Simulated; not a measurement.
The system is TiAs.

```xyz
4
Lattice="3.6802 0.0000 0.0000 -1.8401 3.1871 0.0000 0.0000 0.0000 6.0237" Properties=species:S:1:pos:R:3 pbc="T T T"
As    0.0000    2.1248    1.5059
As    1.8401    1.0624    4.5178
Ti    0.0000    0.0000    0.0000
Ti    0.0000    0.0000    3.0118
```

The cell is a database's computed one.

Base run:

| Item | Value |
| --- | --- |
| Program | unnamed code |
| Functional | PBEsol |
| Potentials or basis | all-electron LAPW, scalar-relativistic |
| Cutoff | 244 eV (chosen from the basis error) |
| Basis error allowed | 0.002 eV/atom |
| k mesh | 8 × 8 × 5 |
| Occupations | fermi-dirac, width 0.05 eV |
| Spin | no spin polarisation |

Its results: pressure -3.5 GPa.

Task: The run is repeated on the same cell with these changes: functional from PBEsol to r2SCAN. What comes out?

Result: Pressure -0.2 GPa.

Wall-clock times with 4 atoms in the input: PBEsol band structure, 19 s; r2SCAN band structure, 23 s. They ran on 2 threads of Arm Neoverse V2. Each time covers all that its run computed. The hosts were shared with other jobs. The program was a development build.
